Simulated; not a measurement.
A crystal relaxed with r2SCAN+rVV10 has space group R-3m:H (No. 166) and a = 3.660 Å, c = 14.795 Å.

```json
{"atom": "Ca", "site": "3a", "x": "0.0000", "y": "0.0000", "z": "0.0000"}
{"atom": "C", "site": "3b", "x": "0.6667", "y": "0.3333", "z": "0.8333"}
{"atom": "Xx", "site": "6c", "x": "0.6667", "y": "0.3333", "z": "0.9163"}
```

r2SCAN gives an indirect gap of 4.03 eV, from T to Γ; the least direct gap is 4.81 eV at L. With HSE06 the valence top lies at T and the conduction bottom at Γ, 4.86 eV higher; the smallest vertical gap, at T, is 5.68 eV. Meshes: r2SCAN 8×8×8, HSE06 6×6×6. r2SCAN's ε∞ is 2.6 along x and y, 4.4 along z.

Question: Which element is Xx?
A. N
B. Bi
C. As
D. P

Answer: A. Xx is N: CaCN₂ (started from an entry of an open crystallographic database). Ca has 6 N at 2.45 Å; C has 2 N at 1.23 Å; N has 1 C at 1.23 Å and 3 Ca at 2.45 Å.

Calculated for a static, non-magnetic cell.

Run times: 8 timed runs behind this (inputs of 4 atoms) took 2.5 s to 2 min of wall time each (median 32 s), on 2 threads of Arm Neoverse V1. The hosts were shared, so the times are rough. The program was a development build.
